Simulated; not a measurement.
The system is InP.

```
In P
1.0
     0.00000    2.93050    2.93050
     2.93050    0.00000    2.93050
     2.93050    2.93050    0.00000
In P
1 1
Direct
  0.00000 0.00000 0.00000
  0.75000 0.75000 0.75000
```

Base run:

| Property | Result |
| --- | --- |
| Program | unnamed code |
| Functional | RPBE |
| Potentials or basis | all-electron LAPW, scalar-relativistic |
| Cutoff | 244 eV (chosen from the basis error) |
| Basis error allowed | 0.001 eV/atom |
| k mesh | 8 × 8 × 8 |
| Occupations | fermi-dirac, width 0.05 eV |
| Spin | no spin polarisation |

Its results: band gap on the k mesh 0.85 eV, direct; pressure 5.2 GPa.

**Question.** After a change of settings the same cell gave: band gap on the k mesh 1.16 eV, direct; pressure 1.7 GPa. Which change was it?
A. functional from RPBE to BLYP
B. functional from RPBE to LDA
C. functional from RPBE to r2SCAN
D. functional from RPBE to PBEsol

**Answer.** C.

r2SCAN gives the wider gap, since meta-GGAs in the generalised Kohn-Sham scheme recover part of the derivative discontinuity.

Caveats: spin-orbit coupling is left out, which moves the levels of the heavy elements.

Run times: 10 timed runs behind this (inputs of 2 atoms) took 9.9 to 17 s of wall time each (median 16 s), on one thread of various Arm Neoverse and Intel Xeon processors. Among them: PBE single point (2 runs), 9.9 to 10 s each; RPBE band structure, 17 s. This isn't a like-for-like benchmark. The hosts were shared with other jobs. The program was a development build.
